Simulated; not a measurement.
A 6-atom cell of Sr₂BN₂Br (R-3m) from a materials database, relaxed with r2SCAN, was run under altered settings. All numbers are computed, without spin polarisation but where a row says otherwise.

```yaml
crystal:
  lattice:
    - [2.06066, 1.18972, 8.86377]
    - [-2.06066, 1.18972, 8.86377]
    - [0.00000, -2.37945, 8.86377]
  atoms:
    - { symbol: Sr, position: [0.24797, 0.24797, 0.24797] }
    - { symbol: Sr, position: [0.75203, 0.75203, 0.75203] }
    - { symbol: B, position: [0.50000, 0.50000, 0.50000] }
    - { symbol: Br, position: [0.00000, 0.00000, 0.00000] }
    - { symbol: N, position: [0.44955, 0.44955, 0.44955] }
    - { symbol: N, position: [0.55045, 0.55045, 0.55045] }
```

The base run's other keys:
```yaml
kpoints:
  mp_grid: { grid: [4, 4, 4] }
hamiltonian:
  xc: hse06
scf:
  occupations: { method: fixed }
  n_extra_bands: 5
```

It takes 15 iterations with 2519 plane waves at 420 eV and 13 k points, and leaves a mean stress of -0.03 GPa. The gap over this mesh is 3.536 eV. It ran on 4 threads of Arm Neoverse V1, with other jobs on the host.

Outcomes, with energy and stress as changes against the base:
```csv
setting,outcome,ΔF (meV/atom),Δ mean stress (GPa),gap on the mesh (eV),iterations,wall time
"PBE hybrid, exx coeff 0.2, unscreened",converged,–,+0.2,3.878,14,31 s
"kpoints.mp_grid.grid: [5, 5, 5]",converged,-0.3,0.0,3.575,15,58 s
```
A dash marks a value that wasn't obtained or can't be compared. Stress is positive in compression. The base took 31 s.

- PBE hybrid, exx coeff 0.2, unscreened. That is 20 % exact exchange, at all ranges, against HSE06's 25 % screened at 0.208 1/Å. The mean stress moves by +0.2 GPa and the gap on the mesh by +0.343 eV (to 3.878). Totals of different functionals aren't comparable.
- kpoints.mp_grid.grid: [5, 5, 5]. The free energy moves by -0.3 meV an atom, the mean stress by 0.0 GPa and the gap on the mesh by +0.039 eV (to 3.575). The difference shows how far the base mesh is converged.

The runs are scalar-relativistic, without spin-orbit coupling.

The stress of a hybrid is loosely converged in these runs.
